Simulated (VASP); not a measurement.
# MnO, spin and orbital moments with spin-orbit coupling: which settings are enough?

MnO, Pmmn (no. 59), 4 atoms in the cell. PBEsol, DFT+U, spin-orbit coupling; PAW potentials Mn_pv, O (PBE set). VASP 6.6.1.

Wanted: orbital moments along the spin within 0.02 muB; sizes of the spin moments within 0.02 muB.

U: 5 eV on Mn d; LDAUTYPE: 2.

POSCAR:
```
MnO
1.0
    3.1546052866      0.0000000000      0.0000000000
    0.0000000000      4.3970589100      0.0000000000
    0.0000000000      0.0000000000      3.0965936558
Mn O
2 2
Direct
    0.5000000000      0.0000000000      0.7282831900
    0.0000000000      0.5000000000      0.2717168100
    0.0000000000      0.0000000000      0.2362179100
    0.5000000000      0.5000000000      0.7637820900
```

The series start from Symmetry (ISYM): -1; Electronic algorithm: All; Density mixing: linear for magnets; LMAXMIX: 4; Cutoff (eV): 430; k-point spacing (1/Å): 0.45; Smearing width (eV): 0.05. Each series keeps the choices made before it, and each single choice may use up half of a tolerance.

## Symmetry (ISYM)

| Symmetry (ISYM) | Orbital moments along the spin, largest deviation (muB) | Sizes of the spin moments, largest deviation (muB) | SCF iterations | Time (s) |
|---|---|---|---|---|
| -1 | 0.000 | 0.000 | 31 | 221 |
| 2 | 0.000 | 0.000 | 32 | 75 |

## Electronic algorithm

| Electronic algorithm | Orbital moments along the spin, largest deviation (muB) | Sizes of the spin moments, largest deviation (muB) | SCF iterations | Time (s) |
|---|---|---|---|---|
| All | 0.000 | 0.000 | 32 | 75 |
| Normal | 0.000 | 0.000 | 38 | 77 |
| Fast | 0.000 | 0.000 | 36 | 89 |

## Cutoff (eV)

| Cutoff (eV) | Orbital moments along the spin, largest deviation (muB) | Sizes of the spin moments, largest deviation (muB) | SCF iterations |
|---|---|---|---|
| 300 | 0.001 | 0.003 | 30 |
| 360 | 0.000 | 0.001 | 32 |
| 430 | 0.000 | 0.000 | 32 |
| 520 | 0.000 | 0.001 | 31 |
| 600 (reference) | 0.000 | 0.000 | 32 |

## k-point spacing (1/Å)

| k-point spacing (1/Å) | Orbital moments along the spin, largest deviation (muB) | Sizes of the spin moments, largest deviation (muB) | SCF iterations | Time (s) |
|---|---|---|---|---|
| 0.6 | 0.000 | 0.002 | 30 | 50 |
| 0.45 | 0.000 | 0.000 | 30 | 52 |
| 0.33 | 0.000 | 0.000 | 31 | 114 |
| 0.25 (reference) | 0.000 | 0.000 | 30 | 193 |

## Smearing width (eV)

| Smearing width (eV) | Orbital moments along the spin, largest deviation (muB) | Sizes of the spin moments, largest deviation (muB) | SCF iterations | Time (s) |
|---|---|---|---|---|
| 0.2 | 0.000 | 0.000 | 30 | 46 |
| 0.1 | 0.000 | 0.000 | 31 | 46 |
| 0.05 | 0.000 | 0.000 | 30 | 50 |
| 0.02 (reference) | 0.000 | 0.000 | 31 | 49 |

## Question

The rows run from the loosest to the tightest (no order: symmetry, electronic algorithm). For each series: choose the loosest value from which every tighter one stays within half of the tolerance; where there is no order, keep the first row unless others stay within half of the tolerance and take at least 30 % less time, and then take the fastest.

## Answer

- Symmetry (ISYM): 2
- Electronic algorithm: All
- Cutoff (eV): 300
- k-point spacing (1/Å): 0.6
- Smearing width (eV): 0.2

## All choices together

| Input | Orbital moments along the spin, largest deviation (muB) | Sizes of the spin moments, largest deviation (muB) | Time (s) |
|---|---|---|---|
| chosen settings | 0.001 | 0.003 | 46 |
| reference settings throughout | 0.000 | 0.000 | 1697 |

The tolerance is met.

Values of the reference run: Orbital moments along the spin: 0, 0, 0, 0 μB; Sizes of the spin moments: 4.63, 4.63, 0.046, 0.045 μB.

## The input

INCAR:
```
ALGO     = All            # electronic algorithm
AMIX     = 0.2          
AMIX_MAG = 0.8          
BMIX     = 1E-4         
BMIX_MAG = 1E-4         
EDIFF    = 1E-7           # SCF threshold, eV
ENCUT    = 300            # plane-wave cutoff, eV
GGA      = PS             # functional
GGA_COMPAT= F            
ISMEAR   = 0              # smearing method
ISYM     = 2            
LASPH    = T              # aspherical terms in the spheres
LCHARG   = F              # write CHGCAR
LDAU     = T              # DFT+U
LDAUJ    = 0 0          
LDAUL    = 2 -1           # shell
LDAUPRINT= 1            
LDAUTYPE = 2            
LDAUU    = 5 0            # U, eV
LMAXMIX  = 4              # l up to which the mixer works
LORBIT   = 11             # projections on sites
LORBMOM  = T            
LREAL    = F              # projectors in reciprocal space
LSORBIT  = T              # spin-orbit coupling
LWAVE    = F              # write WAVECAR
MAGMOM   = 0 0 5 0 0 -5 0 0 0 0 0 0 # initial moments
NBANDS   = 58             # bands
NELM     = 200            # most SCF steps
PREC     = Accurate       # precision mode
SIGMA    = 0.2            # smearing width, eV
```

KPOINTS:
```
Automatic mesh
0
Gamma
  4 3 4
  0 0 0
```

Commands:
```
cat potpaw_PBE.64/Mn_pv/POTCAR potpaw_PBE.64/O/POTCAR > POTCAR
mpirun -np 4 vasp_ncl > vasp.out
```

The chosen input took VASP 6.6.1 46 s on 4 cores (Intel Xeon Platinum 8259CL @ 2.50GHz (Skylake/Cascade Lake)), a shared host.

## An input that fails: spin-orbit coupling asked of the collinear program

What the run shows: ERROR: Noncollinear calculations require that VASP is compiled without the flag -DNGXhalf and-DNGZhalf. You probably tried to run a noncollinear calculation (LNONCOLLINEAR=T) with the executable vasp_std. Use vasp_ncl ….

Changes against the starting input:
```
- NELM = 200
+ NELM = 60
- vasp_ncl
+ vasp_std
```
